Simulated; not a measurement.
# Sc$_{2}$Al at several levels of theory

Method: plane-wave DFT with PAW. The atoms stay where they are, in a cell that isn't relaxed at these levels; pressure is positive in compression.

```
Sc Al
1.0
     4.89261    0.00000    0.00000
    -2.44631    4.23713    0.00000
     0.00000    0.00000    6.16142
Sc Al
4 2
Direct
  0.00000 0.00000 0.00000
  0.00000 0.00000 0.50000
  0.33333 0.66667 0.75000
  0.66667 0.33333 0.25000
  0.33333 0.66667 0.25000
  0.66667 0.33333 0.75000
```

| Quantity | Value |
| --- | --- |
| occupation rule | Gaussian smearing, 0.1 eV |
| spin treatment | unpolarised |

```
functional mesh cutoff (eV) gap on mesh (eV) P (GPa)
    PBEsol  12×12×6          420             metal     -2.1
    r2SCAN  12×12×6          500             metal     -0.1
```

(1) What do the runs give for LDA, PBE?

Results:

(1) They give:

| functional | mesh | cutoff (eV) | gap on mesh (eV) | P (GPa) |
| --- | --- | --- | --- | --- |
| LDA | 12×12×6 | 420 | metal | -4.6 |
| PBE | 12×12×6 | 420 | metal | 0.2 |

Wall times with 6 atoms in the input: PBE single point, 15 s; LDA single point, 17 s; PBEsol single point, 22 s; r2SCAN single point, 34 s. They ran on one thread of Arm Neoverse V2 or Intel Xeon Platinum 8259CL (Skylake/Cascade Lake). This isn't a like-for-like benchmark. The hosts were shared, and the program was a development build.
